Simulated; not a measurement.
LaC2:

```
CELL_PARAMETERS angstrom
-1.96700 1.96700 3.28600
1.96700 -1.96700 3.28600
1.96700 1.96700 -3.28600
ATOMIC_POSITIONS crystal
La 0.00000 0.00000 0.00000
C 0.59700 0.59700 0.00000
C 0.40300 0.40300 0.00000
```

Base run:

```yaml
Program: an electronic-structure code
Functional: PBEsol
Potentials_or_basis: built-in PAW
Cutoff: 420 eV
Density_cutoff: 1680 eV
k_mesh: 7 × 7 × 7
Occupations: fermi-dirac, width 0.05 eV
Spin: spin-orbit coupling, no magnetisation
```

Its results: band gap on the k mesh none (metal or under the smearing width); pressure -1.1 GPa; largest force 1.274 eV/Å.

Task: After a change of settings the same cell gave: band gap on the k mesh none (metal or under the smearing width); pressure 1.8 GPa; largest force 0.770 eV/Å. Which change was it?
A. functional from PBEsol to LDA
B. functional from PBEsol to r2SCAN; cutoff from 420 eV to 500 eV; density cutoff from 1680 eV to 2000 eV
C. k mesh from 7 × 7 × 7 to 10 × 10 × 10; spin from spin-orbit coupling, no magnetisation to no spin polarisation; potential files from those of the base run to others of the same set
D. k mesh from 7 × 7 × 7 to 6 × 6 × 6; spin from spin-orbit coupling, no magnetisation to no spin polarisation; potential files from those of the base run to others of the same set

Result: B.

Caveats: the PAW data sets come from PBE, with cores solved anew for the run's functional, which leaves a small shift of forces and pressure; forces of over 1 eV/Å show positions far from the minimum, so gaps and moduli don't describe the material at rest (some runs); the magnetic or orbital state may not be the lowest (some runs).

Not every run made on this cell is shown here.

Run times: 5 timed runs behind this (inputs of 3 atoms) took 1.5 to 38 s of wall time each (median 9.9 s), on 2 threads of various AMD EPYC, Arm Neoverse and Intel Xeon processors. Among them: PBEsol band structure, 1.5 s; LDA band structure with spin-orbit coupling, 9.9 s; PBEsol band structure with spin-orbit coupling, 10 s; r2SCAN band structure with spin-orbit coupling, 38 s. This isn't a like-for-like benchmark. The hosts were shared, and the program was a development build.
